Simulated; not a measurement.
# Property card for MoPt$_{2}$

All numbers below come from DFT r2SCAN, scalar-relativistic, plane waves, PAW.

Plane waves to 500 eV, a k mesh through Γ of 18×18×18 on the computed 3-atom cell and Gaussian smearing (0.10 eV); no spin polarisation.

The structure is relaxed at this level of theory with its symmetry kept. Whether it is the stable form of this composition wasn't checked.

Symmetry: Immm, No. 71, orthorhombic system. Conventional cell: a = 2.758 Å, b = 3.955 Å, c = 8.307 Å, α = 90.00°, β = 90.00°, γ = 90.00°. Mo (site symmetry mmm) is surrounded by 2 Mo at 2.76 Å and 10 Pt at 2.77 to 2.80 Å. Around Pt (site symmetry mm2) lie 7 Pt at 2.71 to 2.81 Å and 5 Mo at 2.77 to 2.80 Å.

- Volume per atom: 15.11 Å³
- Formation energy from the elements' standard states (uncorrected): -0.385 eV/atom
- Generalised Kohn–Sham band gap: none (metal)
- Density of states at the Fermi level: 1.80 states/eV per cell
- Löwdin character within 0.5 eV of the Fermi level: Mo 4d 53 %, Pt 5d 38 %
- Bader charges (e): Mo (1 in the cell) 1.09, Pt (2 in the cell) -0.54

Spin-orbit coupling is left out, which matters for the bands of heavy elements.

Run times: 3 timed runs behind this took 7.5 s to 8 min of wall time each, on one thread of Arm Neoverse V1 (where recorded). For example: r2SCAN single point, 8 min. Launch command of the longest: `dft run input.yaml --threads 1 --pin off --max-ram 2560MiB --backend cpu --events-out ev --progress --plain --runs-dir out`. Some hosts were shared, and the program was a development build.
